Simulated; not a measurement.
**³⁹K fingerprints of the forms of K2Si3SnO9**

All values are calculated (DFT, PBE, plane waves and PAW, scalar-relativistic, 420 eV cutoff), not measured. Q(³⁹K) = 60.30 mb, I = 3/2. The cells come from the Materials Project (computed, not necessarily observed phases), with the atoms as given. Spin–orbit coupling is left out.

(1) Rank the structures by their largest ³⁹K |C_Q|, smallest first.
A. P6_3/m, 30 atoms in the cell run; K site: 12 O at 2.83–3.48 Å
B. R3, 30 atoms in the cell run; K sites: (1) 6 O at 2.76–3.02 Å; also 2 O at 3.34–3.45 Å. (2) 9 O at 2.91–3.32 Å.

Answers

(1) B (2.63 MHz), A (4.00 MHz).

Run times: of two timed runs behind this, the shorter took 47 s of wall time and the longer 88 s, on one thread of AMD EPYC 7R13 (Zen 3) or Arm Neoverse V1. Shared hosts; development build.
